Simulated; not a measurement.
**GeS2: consecutive steps of a trajectory**

The calculation used DFT PBEsol, scalar-relativistic, plane waves, PAW. Cutoff 420 eV, shifted (0.5, 0.5, 0.5 steps) 2×2×2 k-points, Fermi–Dirac smearing of 0.039 eV. The mesh is coarse. No spin polarisation.

18 atoms, starting at 1.01 times the perfect crystal's volume (space group I-42d, the cell as given, not relaxed at this level); Langevin thermostat at 450 K (friction 0.02 fs⁻¹), fixed cell; 30 steps of 3 fs. The run is short and not equilibrated.

Positions in Å, velocities in 0.01 Å/fs, forces in eV/Å; dE is the potential energy from the first frame shown.

```xyz
18
Lattice="2.7491 2.7491 -4.5867 5.4982 -5.4982 0.0000 -8.2473 -2.7491 -4.5867" Properties=species:S:1:pos:R:3:v100:R:3:forces:R:3 pbc="T T T" time_fs=60.00 dE_eV=0.0000 T_K=308
Ge   -2.7014   -2.7793   -4.5317   -0.0591   -0.0434    0.3879    0.7006    0.3200   -0.2184
Ge    2.7960   -2.6892   -4.5706   -0.0614   -0.1144   -0.1473   -0.6276   -0.2542   -0.7041
Ge   -0.0571    0.1242   -0.0810   -0.0942    0.2076   -0.1299   -0.0063   -0.7850    0.6154
Ge    2.6674   -5.5230   -2.3034    0.1784   -0.1400   -0.0357    1.0927   -0.4342   -0.5349
Ge    2.6172    0.0360   -2.1962   -0.2345    0.1253   -0.3196    0.8153   -0.0793   -1.0452
Ge   -0.0187   -2.7509   -6.8855    0.0572   -0.1318    0.0180   -1.1262    0.0033   -0.5072
S    -1.2851   -1.4285   -3.3433    0.2107   -0.0573   -0.3591   -1.2266    0.1952   -0.2185
S     4.0691   -1.2376   -3.4877    0.0178   -0.1637   -0.4155   -0.4818   -0.0187    0.3485
S     1.2923   -4.0556   -8.1059   -0.4224   -0.8148   -0.4340    0.2012   -0.0395   -0.1033
S     4.0575   -4.1212   -5.8234   -0.1860    0.3481    0.0329   -0.2967    0.3676    0.4610
S     1.2525   -1.3227   -1.1706    0.0382    0.1579    0.0974   -0.1301   -0.0966    0.0479
S    -1.3012   -4.1507   -5.7209   -0.0253   -0.0342   -0.3549   -0.5389    0.3976    0.1730
S     1.4178    1.4236   -3.4896   -0.4635    0.4284    0.3326   -0.1730   -0.0022    0.1687
S    -4.1441   -3.9721   -3.4074    0.0674    0.1705    0.0308    0.3387   -1.0532    0.5451
S     1.4370   -4.2965   -3.6840   -0.5084    0.0932   -0.2116    0.1258    0.5967    0.2434
S     1.2801   -1.4087   -5.8409    0.3486    0.5204    0.0426    1.2674    0.2100    1.0626
S     3.9982   -4.1255   -1.1376    0.0683   -0.3311   -0.1186   -0.3329    0.3239   -0.2867
S    -4.2205   -1.4817   -5.6097    0.1494   -0.0393   -0.1508    0.3982    0.3487   -0.0474
18
Lattice="2.7491 2.7491 -4.5867 5.4982 -5.4982 0.0000 -8.2473 -2.7491 -4.5867" Properties=species:S:1:pos:R:3:v100:R:3:forces:R:3 pbc="T T T" time_fs=63.00 dE_eV=-0.0074 T_K=368
Ge   -2.7015   -2.7796   -4.5203    0.0473    0.0217    0.3651    0.7150    0.3331   -0.4022
Ge    2.7957   -2.6941   -4.5757    0.0425   -0.2092   -0.1926   -0.7238   -0.1354   -0.6217
Ge   -0.0595    0.1306   -0.0832   -0.0694    0.2121   -0.0130   -0.1964   -1.1090    0.5269
Ge    2.6748   -5.5287   -2.3031    0.3115   -0.2360    0.0551    0.9332   -0.3202   -0.6971
Ge    2.6087    0.0404   -2.2066   -0.3267    0.1699   -0.3732    0.9365   -0.0705   -0.9906
Ge   -0.0170   -2.7559   -6.8870    0.0575   -0.1960   -0.1165   -0.9295    0.1944   -0.4230
S    -1.2795   -1.4273   -3.3541    0.1641    0.1419   -0.3620   -1.2160    0.2199   -0.1558
S     4.0694   -1.2414   -3.4974    0.0020   -0.0907   -0.2304   -0.5321    0.0352    0.4074
S     1.2798   -4.0823   -8.1221   -0.4009   -0.9505   -0.6305    0.4153    0.3052    0.1783
S     4.0521   -4.1105   -5.8225   -0.1759    0.3576    0.0224   -0.2483    0.1958    0.3960
S     1.2543   -1.3151   -1.1666    0.0783    0.3397    0.1726   -0.1565   -0.1650    0.0473
S    -1.3043   -4.1512   -5.7309   -0.1786    0.0001   -0.3108   -0.5608    0.4012    0.2416
S     1.4037    1.4348   -3.4776   -0.4751    0.3250    0.4670   -0.1085    0.0271    0.0885
S    -4.1432   -3.9688   -3.4060   -0.0126    0.0474    0.0655    0.3122   -1.1210    0.5868
S     1.4232   -4.2913   -3.6861   -0.4005    0.2479    0.0700    0.3147    0.5133    0.3329
S     1.2923   -1.3940   -5.8392    0.4600    0.4458    0.0619    1.0638   -0.0723    0.8801
S     3.9991   -4.1335   -1.1414   -0.0110   -0.1975   -0.1374   -0.3918    0.4610   -0.3261
S    -4.2162   -1.4842   -5.6133    0.1340   -0.1280   -0.0872    0.3730    0.3073   -0.0693
18
Lattice="2.7491 2.7491 -4.5867 5.4982 -5.4982 0.0000 -8.2473 -2.7491 -4.5867" Properties=species:S:1:pos:R:3:v100:R:3:forces:R:3 pbc="T T T" time_fs=66.00 dE_eV=0.0105 T_K=316
Ge   -2.7022   -2.7782   -4.5102   -0.0922    0.0733    0.3097    0.7200    0.3165   -0.5734
Ge    2.7966   -2.6991   -4.5813    0.0105   -0.1213   -0.1802   -0.8007    0.0202   -0.5103
Ge   -0.0607    0.1359   -0.0844   -0.0116    0.1405   -0.0707   -0.4713   -1.4182    0.3703
Ge    2.6834   -5.5345   -2.3025    0.2600   -0.1499   -0.0168    0.8006   -0.1993   -0.8130
Ge    2.5979    0.0453   -2.2183   -0.3906    0.1509   -0.4054    1.0933   -0.0586   -0.9394
Ge   -0.0163   -2.7611   -6.8910   -0.0045   -0.1456   -0.1468   -0.7452    0.3593   -0.3292
S    -1.2770   -1.4240   -3.3624    0.0036    0.0738   -0.1867   -1.1730    0.2206   -0.1127
S     4.0715   -1.2445   -3.5053    0.1341   -0.1139   -0.2926   -0.6055    0.0807    0.4513
S     1.2675   -4.1076   -8.1413   -0.4065   -0.7189   -0.6389    0.6873    0.6866    0.5064
S     4.0475   -4.0974   -5.8216   -0.1274    0.5095    0.0370   -0.1962   -0.0118    0.3218
S     1.2575   -1.3060   -1.1618    0.1345    0.2653    0.1493   -0.1908   -0.2676    0.0478
S    -1.3091   -4.1524   -5.7423   -0.1461   -0.0763   -0.4441   -0.5696    0.4212    0.3080
S     1.3893    1.4463   -3.4670   -0.4855    0.4421    0.2312   -0.0563    0.0543    0.0121
S    -4.1422   -3.9682   -3.4056    0.0809   -0.0098   -0.0392    0.2896   -1.1626    0.6142
S     1.4161   -4.2842   -3.6821   -0.0650    0.2192    0.1989    0.4331    0.4499    0.3694
S     1.3050   -1.3815   -5.8367    0.3758    0.3776    0.1003    0.8650   -0.3341    0.7079
S     4.0001   -4.1396   -1.1470    0.0732   -0.1993   -0.2330   -0.4164    0.5578   -0.3389
S    -4.2113   -1.4876   -5.6183    0.1904   -0.1031   -0.2500    0.3360    0.2851   -0.0922
18
Lattice="2.7491 2.7491 -4.5867 5.4982 -5.4982 0.0000 -8.2473 -2.7491 -4.5867" Properties=species:S:1:pos:R:3:v100:R:3:forces:R:3 pbc="T T T" time_fs=69.00 dE_eV=0.0328 T_K=259
Ge   -2.7047   -2.7765   -4.5004   -0.0716    0.0367    0.3356    0.7557    0.2887   -0.7485
Ge    2.7958   -2.7030   -4.5853   -0.0613   -0.1350   -0.0865   -0.8528    0.1903   -0.4213
Ge   -0.0591    0.1372   -0.0853    0.1067   -0.0594    0.0041   -0.7644   -1.5975    0.1819
Ge    2.6916   -5.5396   -2.3041    0.2840   -0.1867   -0.0919    0.6766   -0.1063   -0.8426
Ge    2.5876    0.0488   -2.2302   -0.2946    0.0853   -0.3868    1.2476   -0.0331   -0.8903
Ge   -0.0159   -2.7648   -6.8941    0.0375   -0.0967   -0.0610   -0.5611    0.4891   -0.2515
S    -1.2803   -1.4220   -3.3639   -0.2202    0.0629    0.0847   -1.0831    0.2014   -0.1052
S     4.0730   -1.2505   -3.5101   -0.0353   -0.2790   -0.0229   -0.6629    0.1421    0.4919
S     1.2590   -4.1252   -8.1590   -0.1465   -0.4387   -0.5239    0.9301    1.0032    0.7816
S     4.0407   -4.0825   -5.8208   -0.3226    0.4737    0.0089   -0.1248   -0.2091    0.2288
S     1.2604   -1.3002   -1.1605    0.0594    0.1204   -0.0660   -0.2142   -0.3538    0.0512
S    -1.3114   -4.1534   -5.7552   -0.0045    0.0120   -0.4102   -0.5991    0.4451    0.3942
S     1.3772    1.4591   -3.4607   -0.3137    0.4064    0.1894   -0.0177    0.0451   -0.0255
S    -4.1375   -3.9702   -3.4043    0.2253   -0.1283    0.1284    0.2161   -1.1885    0.6323
S     1.4173   -4.2770   -3.6758    0.1454    0.2629    0.2239    0.4450    0.3983    0.3663
S     1.3162   -1.3684   -5.8337    0.3624    0.4813    0.0961    0.6986   -0.5619    0.5751
S     3.9979   -4.1441   -1.1540   -0.2130   -0.1032   -0.2350   -0.3606    0.5892   -0.2969
S    -4.2024   -1.4904   -5.6259    0.3972   -0.0803   -0.2597    0.2709    0.2580   -0.1214
18
Lattice="2.7491 2.7491 -4.5867 5.4982 -5.4982 0.0000 -8.2473 -2.7491 -4.5867" Properties=species:S:1:pos:R:3:v100:R:3:forces:R:3 pbc="T T T" time_fs=72.00 dE_eV=0.0255 T_K=275
Ge   -2.7051   -2.7765   -4.4901    0.0422   -0.0355    0.3515    0.7380    0.2580   -0.9020
Ge    2.7941   -2.7085   -4.5863   -0.0559   -0.2307    0.0215   -0.9046    0.3841   -0.3629
Ge   -0.0575    0.1334   -0.0868    0.0026   -0.1913   -0.1049   -0.9503   -1.5766    0.0642
Ge    2.7005   -5.5443   -2.3079    0.3039   -0.1291   -0.1588    0.5080   -0.0340   -0.7740
Ge    2.5809    0.0509   -2.2440   -0.1511    0.0524   -0.5306    1.3604   -0.0414   -0.7764
Ge   -0.0145   -2.7653   -6.8958    0.0559    0.0627   -0.0512   -0.3686    0.5781   -0.1899
S    -1.2878   -1.4183   -3.3597   -0.2753    0.1781    0.1952   -0.9388    0.1472   -0.1327
S     4.0712   -1.2573   -3.5131   -0.0863   -0.1732   -0.1794   -0.6710    0.2028    0.5274
S     1.2574   -4.1340   -8.1723    0.0443   -0.1398   -0.3577    1.0219    1.1736    0.9309
S     4.0308   -4.0684   -5.8180   -0.3300    0.4563    0.1734    0.0052   -0.3760    0.0920
S     1.2607   -1.2976   -1.1608   -0.0414    0.0473    0.0474   -0.1802   -0.3977    0.0177
S    -1.3140   -4.1514   -5.7689   -0.1710    0.1156   -0.4985   -0.6166    0.4444    0.4854
S     1.3700    1.4692   -3.4561   -0.1674    0.2714    0.1140   -0.0222    0.0415   -0.0517
S    -4.1318   -3.9759   -3.3994    0.1563   -0.2465    0.1962    0.1471   -1.1600    0.6091
S     1.4229   -4.2702   -3.6674    0.2196    0.1848    0.3311    0.3836    0.3479    0.3460
S     1.3295   -1.3544   -5.8311    0.5191    0.4433    0.0688    0.5509   -0.7679    0.4823
S     3.9936   -4.1461   -1.1609   -0.0711   -0.0285   -0.2211   -0.2568    0.5604   -0.2191
S    -4.1896   -1.4932   -5.6349    0.4545   -0.1104   -0.3411    0.1941    0.2156   -0.1464
18
Lattice="2.7491 2.7491 -4.5867 5.4982 -5.4982 0.0000 -8.2473 -2.7491 -4.5867" Properties=species:S:1:pos:R:3:v100:R:3:forces:R:3 pbc="T T T" time_fs=75.00 dE_eV=-0.0090 T_K=303
Ge   -2.7029   -2.7773   -4.4795    0.1002   -0.0176    0.3470    0.6066    0.1396   -1.0391
Ge    2.7914   -2.7145   -4.5852   -0.1199   -0.1662    0.0557   -0.9278    0.5975   -0.3172
Ge   -0.0593    0.1270   -0.0916   -0.1270   -0.2331   -0.2139   -0.9266   -1.4093    0.1048
Ge    2.7078   -5.5473   -2.3120    0.1780   -0.0675   -0.1139    0.3029    0.0125   -0.6629
Ge    2.5765    0.0519   -2.2603   -0.1375    0.0163   -0.5542    1.4446   -0.0929   -0.5690
Ge   -0.0116   -2.7644   -6.8972    0.1399   -0.0012   -0.0374   -0.2247    0.6197   -0.1198
S    -1.3015   -1.4131   -3.3603   -0.6285    0.1681   -0.2354   -0.7157    0.1067   -0.1309
S     4.0691   -1.2587   -3.5174   -0.0545    0.0804   -0.1035   -0.6709    0.2212    0.5446
S     1.2609   -4.1340   -8.1809    0.1826    0.1344   -0.2164    0.9402    1.1484    0.9137
S     4.0203   -4.0575   -5.8130   -0.3624    0.2643    0.1533    0.1698   -0.4970   -0.0664
S     1.2588   -1.2994   -1.1586   -0.0804   -0.1663    0.0960   -0.0891   -0.3723   -0.0667
S    -1.3196   -4.1514   -5.7849   -0.2039   -0.1094   -0.5701   -0.6041    0.4655    0.5755
S     1.3649    1.4752   -3.4516   -0.1758    0.1246    0.1858   -0.0615    0.0719   -0.0913
S    -4.1286   -3.9866   -3.3913    0.0525   -0.4667    0.3394    0.1451   -1.0534    0.5306
S     1.4295   -4.2645   -3.6603    0.2210    0.1939    0.1469    0.2848    0.3009    0.3330
S     1.3425   -1.3412   -5.8261    0.3424    0.4279    0.2612    0.4203   -0.9421    0.4110
S     3.9897   -4.1459   -1.1672   -0.1836    0.0415   -0.1997   -0.1757    0.5250   -0.1597
S    -4.1728   -1.4963   -5.6425    0.6621   -0.0985   -0.1637    0.0817    0.1583   -0.1904
18
Lattice="2.7491 2.7491 -4.5867 5.4982 -5.4982 0.0000 -8.2473 -2.7491 -4.5867" Properties=species:S:1:pos:R:3:v100:R:3:forces:R:3 pbc="T T T" time_fs=78.00 dE_eV=-0.0513 T_K=308
Ge   -2.6996   -2.7753   -4.4712    0.1171    0.1475    0.2061    0.3833   -0.0832   -1.1469
Ge    2.7895   -2.7211   -4.5854   -0.0102   -0.2650   -0.0689   -0.9048    0.8356   -0.2509
Ge   -0.0649    0.1191   -0.0985   -0.2435   -0.2900   -0.2443   -0.7412   -1.1639    0.2581
Ge    2.7142   -5.5504   -2.3155    0.2413   -0.1408   -0.1192    0.0664    0.0763   -0.5594
Ge    2.5729    0.0506   -2.2753   -0.1036   -0.1016   -0.4430    1.5275   -0.1238   -0.3641
Ge   -0.0079   -2.7637   -6.8976    0.1077    0.0454    0.0101   -0.1194    0.6048   -0.0414
S    -1.3204   -1.4067   -3.3639   -0.6164    0.2548   -0.0044   -0.4118    0.0791   -0.1150
S     4.0707   -1.2561   -3.5175    0.1608    0.0903    0.0943   -0.7119    0.1780    0.5124
S     1.2692   -4.1271   -8.1858    0.3605    0.3213   -0.1213    0.7189    0.9658    0.7688
S     4.0121   -4.0511   -5.8105   -0.1785    0.1620    0.0083    0.3060   -0.5849   -0.1948
S     1.2565   -1.3052   -1.1593   -0.0668   -0.2157   -0.1492   -0.0306   -0.3126   -0.1206
S    -1.3287   -4.1547   -5.8007   -0.3985   -0.1071   -0.4778   -0.5589    0.5321    0.6506
S     1.3575    1.4791   -3.4445   -0.3188    0.1415    0.2889   -0.0768    0.1190   -0.1432
S    -4.1250   -4.0025   -3.3805    0.1927   -0.5846    0.3742    0.1789   -0.8719    0.3975
S     1.4358   -4.2585   -3.6532    0.1929    0.2060    0.3216    0.1882    0.2571    0.3248
S     1.3528   -1.3283   -5.8200    0.3409    0.4251    0.1422    0.3249   -1.0961    0.3660
S     3.9835   -4.1449   -1.1735   -0.2269    0.0213   -0.2161   -0.0904    0.4940   -0.0988
S    -4.1566   -1.4974   -5.6468    0.4091    0.0234   -0.1273   -0.0485    0.0947   -0.2432
```

Q: What is the next frame? The thermostat's random kicks make it one of many possible.

A:
```xyz
18
Lattice="2.7491 2.7491 -4.5867 5.4982 -5.4982 0.0000 -8.2473 -2.7491 -4.5867" Properties=species:S:1:pos:R:3:v100:R:3:forces:R:3 pbc="T T T" time_fs=81.00 dE_eV=-0.0803 T_K=276
Ge   -2.6961   -2.7725   -4.4646    0.1155    0.0354    0.2310    0.1738   -0.2775   -1.2267
Ge    2.7902   -2.7270   -4.5881    0.0570   -0.1264   -0.1099   -0.8853    1.0227   -0.1828
Ge   -0.0715    0.1100   -0.1058   -0.1878   -0.3104   -0.2407   -0.4842   -0.8950    0.4812
Ge    2.7220   -5.5543   -2.3199    0.2743   -0.1116   -0.1708   -0.1979    0.1493   -0.4431
Ge    2.5707    0.0482   -2.2874   -0.0370   -0.0589   -0.3605    1.5937   -0.1140   -0.2110
Ge   -0.0044   -2.7630   -6.8976    0.1309    0.0020   -0.0086   -0.0417    0.5345    0.0381
S    -1.3383   -1.3996   -3.3622   -0.5632    0.2178    0.1143   -0.0896    0.0038   -0.1524
S     4.0743   -1.2550   -3.5150    0.0769   -0.0207    0.0702   -0.7568    0.1369    0.4690
S     1.2806   -4.1165   -8.1848    0.3884    0.3717    0.1811    0.4329    0.7047    0.5591
S     4.0074   -4.0477   -5.8112   -0.1318    0.0573   -0.0602    0.4096   -0.6458   -0.2864
S     1.2527   -1.3102   -1.1652   -0.1888   -0.1148   -0.2466    0.0052   -0.2842   -0.1361
S    -1.3425   -4.1565   -5.8137   -0.5198   -0.0133   -0.3870   -0.4818    0.6031    0.6967
S     1.3481    1.4846   -3.4335   -0.3056    0.2235    0.4396   -0.0474    0.1552   -0.1982
S    -4.1184   -4.0182   -3.3691    0.2437   -0.4505    0.3844    0.1756   -0.6832    0.2617
S     1.4433   -4.2530   -3.6438    0.3030    0.1589    0.3088    0.1029    0.2414    0.2956
S     1.3616   -1.3196   -5.8169    0.2422    0.1518    0.0676    0.2676   -1.1979    0.3571
S     3.9798   -4.1475   -1.1814   -0.0174   -0.1919   -0.3054   -0.0162    0.5165   -0.0335
S    -4.1450   -1.4960   -5.6465    0.3634    0.0654    0.1431   -0.1605    0.0293   -0.2881
```

Wall time of the runs with 18 atoms in the input: PBEsol single point, 7.5 s; PBEsol dynamics run, 3.7 min. They ran on 4 threads (processor not recorded). Launch command: `dft run input.yaml --threads 4 --pin off --max-ram 5120MiB --backend cpu --events-out ev --progress --plain --runs-dir out`. This isn't a like-for-like benchmark. The program was a development build.
